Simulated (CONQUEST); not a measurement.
BaFeO3:

```
CELL_PARAMETERS angstrom
4.02000 0.00000 0.00000
0.00000 4.02000 0.00000
0.00000 0.00000 4.02000
ATOMIC_POSITIONS crystal
Ba 0.00000 0.00000 0.00000
Fe 0.50000 0.50000 0.50000
O 0.50000 0.00000 0.50000
O 0.50000 0.50000 0.00000
O 0.00000 0.50000 0.50000
```

- Program: CONQUEST 1.3
- Task: single point
- Functional: PBE
- Potentials or basis: PseudoDojo NC PBE, DZP, grid cutoff 150 Ha
- k mesh: 7 × 7 × 7
- Occupations: fermi-dirac, width 0.05 eV
- Spin: collinear spin, ferromagnetic start
- Starting moments: [0.0, 3.0, 0.0, 0.0, 0.0] μB

On this cell: pressure -3.8 GPa; largest force zero by symmetry; net moment 3.88 μB per cell; site moments Ba +0.00; Fe +3.30; O +0.19 μB; band gap on the k mesh none (metal or under the smearing width).

The same run follows on a disturbed copy (atoms moved at random, drawn with an rms of 0.05 Å):

```
Ba Fe O
1.0
     4.02000    0.00000    0.00000
     0.00000    4.02000    0.00000
     0.00000    0.00000    4.02000
Ba Fe O
1 1 3
Direct
  0.99075 0.01616 0.00187
  0.50818 0.50305 0.49948
  0.51546 0.99378 0.48448
  0.50012 0.49413 0.00098
  0.98674 0.51190 0.49494
```

Question: What changes?

Answer: The energy (extrapolated to zero smearing) moves by +12.8 meV/atom; pressure -2.8 GPa; largest force 0.646 eV/Å; net moment 3.88 μB per cell; site moments Ba +0.00; Fe +3.29; O +0.19, +0.20 μB; band gap on the k mesh none (metal or under the smearing width).

Forces in eV/Å, atoms in the order of the input:
```
Ba   0.360 -0.374 -0.173
Fe   0.101  0.239 -0.092
O   -0.505  0.189  0.356
O   -0.204  0.161 -0.242
O    0.272 -0.220  0.179
```

Stress tensor (GPa, compression positive):
```
-2.33 -0.34 -0.20
-0.34 -2.98 -0.07
-0.20 -0.07 -3.00
```

Caveats: moments can come out somewhat high in this basis; the basis of atomic orbitals isn't converged, which shifts pressures, moduli and gaps; a cell with one magnetic atom can't hold antiferromagnetic order, which such compounds often take; semilocal functionals often make such compounds metallic where correlation or magnetic order opens a gap, which also shifts bond lengths.

Run times: of two timed runs behind this (PBE single point), the shorter took 10 min of wall time and the longer 11 min, on one thread of Intel Xeon Platinum 8488C (Sapphire Rapids). Launch command: `OMP_NUM_THREADS=1 Conquest`. The hosts were shared with other jobs, which can slow a run.
